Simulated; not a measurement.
Theory: DFT PBE, scalar-relativistic, plane waves, PAW. All cells share a 420 eV cutoff and Γ-centred k meshes spaced at most 0.3 Å⁻¹ (0.19 for metals, 2π included).

All energies are static (0 K, no zero-point motion). The comparison covers the computed candidates alone. For metals, differences of a few meV/atom aren't resolved. No run is spin-polarised.

22 distinct structures were compared, and only named types are asked about.

Question: Which is lower for K, the omega or the dhcp structure, and by how much?

Answer: The dhcp structure, by 10 meV/atom. It takes 73.7 Å³/atom against 74.3.

Question: Which is lower for K, the omega or the bcc structure, and by how much?

Answer: The bcc structure, by 9 meV/atom. It takes 73.7 Å³/atom against 74.3.

Question: Which is lower for K, the bcc or the beta-tungsten (A15) structure, and by how much?

Answer: The bcc structure, by 13 meV/atom. It takes 73.7 Å³/atom against 74.5.

Cost: 49 of the runs behind this (PBE cell relaxation) needed 2.7 s to 7 min of wall time each (median 45 s), on 1 to 4 threads of various Arm Neoverse and Intel Xeon processors (where recorded). Some hosts were shared, and the program was a development build.
